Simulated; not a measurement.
## LaRuSi

The computed numbers are results of PBE, scalar-relativistic (no spin polarisation) in a plane-wave PAW code at 420 eV, Γ-centred 8×8×4 mesh, 0.05 eV Gaussian smearing; PAW files: the program's generated set soft_2.

```
La Si Ru
1.0
     4.25306    0.00000    0.00000
     0.00000    4.25306    0.00000
     0.00000    0.00000    7.18102
La Si Ru
2 2 2
Direct
  0.50000 0.00000 0.68393
  0.00000 0.50000 0.31607
  0.50000 0.00000 0.16540
  0.00000 0.50000 0.83460
  0.00000 0.00000 0.00000
  0.50000 0.50000 0.00000
```

The chain of runs began from a cell as deposited in COD, expanded in volume.

The run above is the reference. The same cell was run again with other input settings; several of them aren't fit for production, so the rows show the settings' effect and aren't properties of the material.

```tsv
keys changed	outcome	ΔE (meV/atom)	P (GPa)	gap on the mesh (eV)	cell moment (μB)	largest force component (eV/Å)	SCF iterations	rough core-seconds	new warnings
none (reference)	converged	0.0	0.0	metal	–	0.002	–	–	–
basis.xc_grid: 2; kpoints.mp_grid.grid: [8, 8, 4] → [5, 5, 3]	converged	2.9	0.1	metal	–	0.037	6	4	–
scf.occupations.width: 0.05 → null; scf.occupations.method: "gaussian" → "tetrahedron_uncorrected"; scf.algorithm: "direct_min"; scf.convergence.dr2_threshold: 1e-11	refused	–	–	–	–	–	0	0.1	–
basis.ecutrho_ratio: 4 → 6; scf.occupations.width: 0.05 → null; scf.occupations.method: "gaussian" → "tetrahedron"; scf.n_extra_bands: 2	converged	0.9	0.0	metal	–	0.011	7	17	band table not solved further; tetrahedron derivatives may miss energy slope
kpoints.mp_grid.grid: [8, 8, 4] → [5, 5, 3]; scf.occupations.method: "gaussian" → "methfessel_paxton"; scf.occupations.width: 0.05 → 0.005	converged	3.0	0.1	metal	–	0.051	7	5	–
basis.ecutwfc: 420 → "550 eV"; basis.ecutrho_ratio: 4 → 8; scf.convergence.dr2_threshold: 1e-05	converged	-1.2	0.0	metal	–	0.003	6	20	force scf threshold loose; stress scf threshold loose
hamiltonian.hubbard: {"sites": [{"species": "La", "l": "f", "u_eff": 5.0}], "double_counting": "fll"}	converged	–	1.1	metal	–	0.244	11	30	filled band counts differ across k points
hamiltonian.dispersion: "d3bj"; scf.mixing.algorithm: "anderson"; scf.mixing.beta: 0.7; scf.mixing.ndim: 8; scf.lower_state_search: "light"	converged	–	-3.4	metal	–	0.031	7	14	–
scf.convergence.dr2_threshold: 0.0001	converged	0.0	0.0	metal	–	0.002	6	21	force scf threshold loose; stress scf threshold loose
```

ΔE is the energy with the smearing extrapolated to zero. It is left out where the change alters the Hamiltonian or the spin treatment. The varied runs start from atomic densities (corrected by the program's trained start where that serves), with the default search for lower states unless a row changes it.

- Message for «scf.occupations.width: 0.05 → null; scf.occupations.method: "gaussian" → "tetrahedron_uncorrected"; scf.algorithm: "direct_min"; scf.convergence.dr2_threshold: 1e-11»: inconsistent input (scf.algorithm, scf.occupations.method): direct minimisation with tetrahedron occupations — the free energy that is minimised is that of smeared or fixed occupations, and a tetrahedron fill has neither; use a smearing scheme or fixed occupations, or the default algorithm without …

**Question.** What happens with these changes: scf.mixing.algorithm: "msr1"; scf.mixing.beta: 0.9?

**Answer.** outcome converged, ΔE (meV/atom) 0.0, P (GPa) 0.0, gap on the mesh (eV) metal, largest force component (eV/Å) 0.003, SCF iterations 6, rough core-seconds 20.

The pair part of a dispersion correction pulls inward (a three-body part mostly pushes out), and in metals and ionic crystals with large ions it often overbinds.

Of the reference: For elements this heavy, spin–orbit coupling would shift levels and gaps; it isn't included here.

Hardware used for the timed runs behind this: 4 threads of Arm Neoverse V1. The hosts were shared, and the program was a development build.
